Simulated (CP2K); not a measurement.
Crystal: LaAg.

```
CELL_PARAMETERS angstrom
3.76000 0.00000 0.00000
0.00000 3.76000 0.00000
0.00000 0.00000 3.76000
ATOMIC_POSITIONS crystal
La 0.50000 0.50000 0.50000
Ag 0.00000 0.00000 0.00000
```

```yaml
Program: CP2K 2026.2
Task: single point
Functional: PBEsol
Potentials_or_basis: GTH_POTENTIALS La GTH-PBE-q11; POTENTIAL_UZH Ag GTH-PBE-q11; TZVP-MOLOPT-SR-GTH, TZVP-MOLOPT-PBE-GTH basis
Density_cutoff: 6123 eV
k_mesh: 7 × 7 × 7
Occupations: fermi-dirac, width 0.05 eV
Spin: no spin polarisation
```

On this cell: pressure 0.4 GPa; largest force zero by symmetry; band gap on the k mesh none (metal or under the smearing width).

The same run follows on a disturbed copy (atoms moved at random, drawn with an rms of 0.05 Å):

```
CELL_PARAMETERS angstrom
3.76000 0.00000 0.00000
0.00000 3.76000 0.00000
0.00000 0.00000 3.76000
ATOMIC_POSITIONS crystal
La 0.49446 0.48758 0.49158
Ag 0.00205 0.00561 0.00490
```

What does the disturbed cell give?

The energy (extrapolated to zero smearing) moves by +4.8 meV/atom; pressure 0.6 GPa; largest force 0.222 eV/Å; band gap on the k mesh none (metal or under the smearing width).

Forces on the atoms (eV/Å):
```
La   0.070  0.166  0.123
Ag  -0.072 -0.168 -0.126
```

Stress tensor (GPa, compression positive):
```
0.57 0.05 0.04
0.05 0.53 0.09
0.04 0.09 0.55
```

Caveats: the potentials were made for another functional, which shifts forces and pressure; the basis of atomic orbitals isn't converged, which shifts pressures, moduli and gaps.

Of two timed runs behind this (PBEsol single point; inputs of 2 atoms), the shorter needed 84 s of wall time and the longer 1.8 min, on one thread of Arm Neoverse V1. Launch command: `OMP_NUM_THREADS=1 cp2k.psmp -i laag_scf.inp -o laag_scf.out`. The hosts were shared with other jobs.
